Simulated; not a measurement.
Predict the output of the script below (the Python package of the program (0.2.0)).

The script, `eps.py`:
```python
# -*- coding: utf-8 -*-
"""High-frequency dielectric tensor and Born charges of AgNO3."""

import dft as az
from ase import Atoms
import numpy as np

atoms = Atoms(
    ["Ag", "N", "O", "O", "O"],
    scaled_positions=[
        (0.0, 0.0, 0.0),
        (0.4269, 0.4269, 0.4269),
        (0.5573, 0.1571, 0.5573),
        (0.5573, 0.5573, 0.1571),
        (0.1571, 0.5573, 0.5573),
    ],
    cell=[
        (2.598, 1.499956, 2.83),
        (-2.598, 1.499956, 2.83),
        (0.0, -2.999912, 2.83),
    ],
    pbc=True,
)
system = az.Crystal.from_ase(atoms)

# an insulator: whole occupations
base = (
    system.calculation()
    .functional("pbesol")
    .kpoints(5, center="gamma")
    .occupations("fixed")
    .dielectric()
)
res = base.run(threads=1)
response = res.dielectric
eps = np.asarray(response.eps_inf)

print(f"mean eps_inf {np.trace(eps) / 3:.3f}, fraction of exact exchange 1/eps = {3 / np.trace(eps):.3f}")
print(np.array2string(eps, precision=3, suppress_small=True))
for site, z in zip(res.lattice.sites, response.zstar_e):
    print(f"{site.symbol:2s} Z* trace/3 = {np.trace(z) / 3:+.3f} e")
print(f"charge neutrality missed by {response.zstar_sum_residual_pre_e:.4f} e before the sum rule")
```

```console
$ python eps.py
DeckWarning: basis.ecutwfc = 420 eV, auto-derived from the records' recommended cutoffs: set by Ag (normal level)
mean eps_inf 3.178, fraction of exact exchange 1/eps = 0.315
[[ 3.542  0.    -0.   ]
 [ 0.     3.542  0.   ]
 [-0.     0.     2.449]]
Ag Z* trace/3 = +1.465 e
N  Z* trace/3 = +2.191 e
O  Z* trace/3 = -1.219 e
O  Z* trace/3 = -1.219 e
O  Z* trace/3 = -1.219 e
charge neutrality missed by 0.0024 e before the sum rule
```
(Warnings from the package without file and line.)

Notes:
- The Fermi level of a run with fixed occupations marks the highest occupied state on its mesh, not mid-gap.
- Averages over directions belong to no single polarisation, least of all in layered crystals.
- Pressure is positive in compression.
- The structure is a deposited one; some such entries were measured under pressure or heat, so a shift against it needn't be the functional's error alone.
- This is the electronic (clamped-ion) response; a semilocal gap that is too small tends to raise it. The typed mesh is that of the SCF; the response is solved on denser meshes that the run picks.
- Processor time in the engine: 60 s on 1 thread of Intel(R) Xeon(R) Processor @ 2.30GHz (shared host), peak memory 0.85 GiB.

(A comment or docstring line of the script was reworded after the run, the code is as it ran.)
